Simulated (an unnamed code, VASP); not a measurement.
**One calculation of MgTe, two programs**

INCAR

```
PREC = Accurate
ENCUT = 600
EDIFF = 1E-6
ISMEAR = 0
SIGMA = 0.02
LREAL = False
LASPH = True
NELM = 100
ALGO = Fast
ISIF = 3
LWAVE = False
LCHARG = False
GGA = PS
IBRION = 2
NSW = 100
EDIFFG = -0.005
```

File KPOINTS:

```
regular mesh
0
Gamma
  10 10 10
```

POSCAR

```
MgTe
1.0
    0.0000000000      2.9723952200      2.9723952200
    2.9723952200      0.0000000000      2.9723952200
    2.9723952200      2.9723952200      0.0000000000
Mg Te
1 1
Direct
    0.0000000000      0.0000000000      0.0000000000
    0.5000000000      0.5000000000      0.5000000000
```

Input for the unnamed code:

```yaml
crystal:
  lattice:
    - [0.0, 2.97239522, 2.97239522]
    - [2.97239522, 0.0, 2.97239522]
    - [2.97239522, 2.97239522, 0.0]
  atoms:
    - { symbol: Mg, position: [0.0, 0.0, 0.0] }
    - { symbol: Te, position: [0.5, 0.5, 0.5] }
basis:
  ecutwfc: 420
kpoints:
  mp_grid: { grid: [10, 10, 10] }
hamiltonian:
  xc: pbesol
scf:
  occupations: { method: gaussian, width: 0.02 }
output:
  forces: true
  stress: true
  eigenvalues: true
  write_density: true
  write_potential: true
  elf: true
  volumetric_format: npy
relax:
  adjacent_minimum: "off"
  f_tol: 0.005
  max_steps: 80
  cell: { stress_tol: 0.05 }
```

The cell comes from a database or a generator and needn't be the stable form of this composition.

Alike in both runs: task relaxation of cell and atoms; functional PBEsol; k mesh 10 × 10 × 10; occupations gaussian, width 0.02 eV; no spin polarisation.

```csv
,VASP,unnamed code
version,VASP 6.6.1,unnamed code
potentials or method,"VASP PAW PBE potentials, release 64 (Mg, Te)","scalar-relativistic, plane waves, PAW"
plane-wave cutoff (eV),600,420
valence electrons in the cell,8,26
```

The unnamed code gave:

| Item | Value |
| --- | --- |
| gap on the k mesh at the Fermi level, each at its own relaxed structure (eV) | 0.45 |
| relaxed volume (Å³/atom) | 25.75 |
| relaxed cell length with the largest relative difference (Å) | 4.176 |
| energy change over the relaxation (meV/atom) | -2 |

What did VASP give for the same quantities?

gap on the k mesh at the Fermi level, each at its own relaxed structure (eV): 0.43; relaxed volume (Å³/atom): 25.75; relaxed cell length with the largest relative difference (Å): 4.176; energy change over the relaxation (meV/atom): -2.

The two sets of potentials don't hold the same shells in valence.

Caveats: the PAW data sets were made with another functional, which shifts forces and pressure a little (VASP); spin-orbit coupling is left out, which moves the levels of the heavy elements. A hybrid or GW would open this gap; PBEsol tends to underestimate it. A k mesh can miss the band edges.

Cost of the runs:

|  | unnamed code | VASP |
| --- | --- | --- |
| wall time | 2.6 s | not given |
| run on | 4 threads | 1 core |
| processor | Arm Neoverse V2 | AMD EPYC 9R14 (Zen 4) |
| launch command | `dft run input.yaml --threads 4 --pin off --max-ram 9216MiB --backend cpu --events-out ev --progress --plain --runs-dir out` | `mpirun -np 1 vasp_std > vasp.out` |

Each time is that of a single run on a shared host, so it is rough. The unnamed code's time covers its whole relaxation, of 4 steps. The unnamed code was a development build.
